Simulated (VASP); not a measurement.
Runs of VASP 6.6.1 on TlCl. The structure is cubic, space group Fm-3m (No. 225). Conventional cell: a = 6.439 Å, b = 6.439 Å, c = 6.439 Å, α = 90.00°, β = 90.00°, γ = 90.00°. Tl (site symmetry m-3m) has 6 Cl at 3.22 Å as nearest neighbours. Around Cl (site symmetry m-3m) lie 6 Tl at 3.22 Å. The cell comes from a database or a generator and needn't be the stable form of this composition.

| task | level | cell | k mesh | cutoff (eV) | share of exact exchange | grid for exact exchange (PRECFOCK) | other keys | mesh quality | gap on the mesh (eV) | pressure (GPa) | relaxed volume (Å³/atom) |
| --- | --- | --- | --- | --- | --- | --- | --- | --- | --- | --- | --- |
| relaxation of cell and atoms | revPBE+D2 | relaxed | 7 × 7 × 7 | 600 | - | - | - | not flagged | 2.88 | 0.0 | - |
| relaxation of cell and atoms | revPBE+D4 | relaxed | 7 × 7 × 7 | 600 | - | - | - | not flagged | 3.04 | 0.0 | 35.52 |
| relaxation of cell and atoms | revPBE | relaxed | 9 × 9 × 9 | 600 | - | - | AMIX = 0.6; PREC = Normal; k = 9 × 9 × 9 | not flagged | (b) | 0.0 | 37.52 |
| single point | HSE(alpha, omega) | as given | 4 × 4 × 4 | 520 | 0.3 | Fast | - | coarse | 3.35 | 0.7 | - |
| single point | HSE(alpha, omega) | as given | 4 × 4 × 4 | 520 | 0.15 | Fast | - | coarse | 2.89 | 0.8 | - |
| relaxation of cell and atoms | revPBE+dDsC | relaxed | 7 × 7 × 7 | 600 | - | - | - | not flagged | 2.84 | 0.0 | (a) |
| single point | HSE(alpha, omega) | as given | 4 × 4 × 4 | 520 | 0.2 | Fast | - | coarse | 3.04 | 0.7 | - |
| single point | HSE(alpha, omega) | as given | 4 × 4 × 4 | 520 | 0.5 | Fast | - | coarse | 3.99 | 0.6 | - |

Alike in all rows: potentials or basis VASP PAW PBE potentials, release 64 (Tl_d, Cl); no spin polarisation; smearing fermi-dirac 0.05 eV.

Question: Fill in the values left out.

Answer: (a) 32.87; (b) 3.07.

Caveats: some runs use coarse meshes; the PAW data sets were made with another functional, which shifts forces and pressure a little; spin-orbit coupling is left out, which as a rule narrows the gap of such compounds by several tenths of an eV; an odd mesh through Γ misses points on the zone boundary, where band edges often lie (some runs); the relaxation stopped at its first step, so nothing moved (some runs).

A k mesh can miss the band edges, and the runs leave out spin-orbit coupling on Tl.

Time and hardware: 8 timed runs behind this (inputs of 2 atoms) needed 13 s to 1.9 min of wall time each (median 89 s), on one MPI rank of AMD EPYC 9R45 (Zen 5) or Intel Xeon 6975P-C (Granite Rapids). Of these: revPBE+D2 cell relaxation, 13 s; revPBE cell relaxation, 33 s; revPBE+D4 cell relaxation, 90 s; HSE(alpha single point (4 runs), 88 s to 1.9 min each. Launch command: `mpirun -np 1 vasp_std > vasp.out`. Each time covers all that its run computed. The hosts were shared, so the times are rough.
